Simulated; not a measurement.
## A film clamped to a substrate in Ga$_{2}$AsP

Theory: DFT PBEsol, scalar-relativistic, plane waves, PAW. Settings: plane waves to 420 eV, k-mesh 12×12×12 (Γ-centred), Gaussian smearing 0.05 eV. No spin polarisation. Energies are free energies at this smearing, counted from the undisturbed cell; pressure is positive in compression.

The starting cell (as given, not relaxed at this level; it stands at -0.4 GPa, and it needn't be the usual structure):

```
CELL_PARAMETERS angstrom
1.96511 1.13456 6.41726
-1.96511 1.13456 6.41726
0.00000 -2.26911 6.41726
ATOMIC_POSITIONS crystal
Ga 0.99756 0.99756 0.99756
Ga 0.50249 0.50249 0.50249
P 0.62502 0.62502 0.62502
As 0.12493 0.12493 0.12493
```

The cell (4 atoms, V0 = 85.84 Å³) is strained by p along both x and y and by q along z, fractional coordinates fixed. τp = (1/V0) ∂E/∂p = (σxx + σyy)(1 + p)(1 + q) and τq = (1/V0) ∂E/∂q = σzz(1 + p)², with tension positive.

```
     p q  ΔE (meV/atom)  τp (GPa)  τq (GPa)
 0.000   0.000           0.00      0.86      0.34
-0.025   0.000          15.66    -10.67     -0.83
 0.025   0.000          18.62      9.87      1.30
 0.000  -0.025           7.21     -0.24     -4.86
 0.000   0.025           8.26      1.88      4.41
```

Get the second derivatives of the energy density.

Central differences give A = ∂τp/∂p = 411 GPa (C11 + C22 + 2 C12), C = ∂τq/∂q = 185 GPa (C33) and the cross term B = ∂τq/∂p = 43 GPa (C13 + C23); ∂τp/∂q = 42 GPa must equal B, and any difference shows higher-order terms. The ions are clamped.

A film of this crystal grows with z along the normal on a substrate that imposes p. How does its thickness respond, and what does the misfit cost?

Count p and q from the stress-free cell. A free surface needs τq = 0, so q = −(B/C) p = -0.23 p. The energy density left is (A − B²/C) p²/2 = M p², with the biaxial modulus M = 201 GPa; a misfit of 1 % costs 2.69 meV/atom, against 2.75 meV/atom if the thickness were held.

At p = 0.050 the energies along q are 85.0 (q = -0.050), 64.9 (q = -0.025), 63.8 (q = 0.000), 77.5 (q = 0.025), 102.8 (q = 0.050) meV/atom.

Does the linear rule hold at this misfit?

A parabola through the lowest point and its neighbours has its minimum at q = -0.011, 62.4 meV/atom. With the stress left in the starting cell, τp0 and τq0, linear elasticity gives q = −(τq0 + Bp)/C = -0.013 and E = V0(τp0 p + τq0 q + Ap²/2 + Bpq + Cq²/2)/N = 72.4 meV/atom. The energies differ by more than a tenth, so the quadratic law fails here: the gap holds the anharmonic part, with some error from the wide steps. Cubic terms also shift the vertex of so wide a parabola.

Forces appear on the atoms along this scan, and letting them relax would lower the energy and soften the response. The gap closes along the scan, which can put kinks into the curve.

Cost: 21 runs of about 15 core-minutes in all, on Intel Xeon Processor @ 2.70GHz (shared hosts).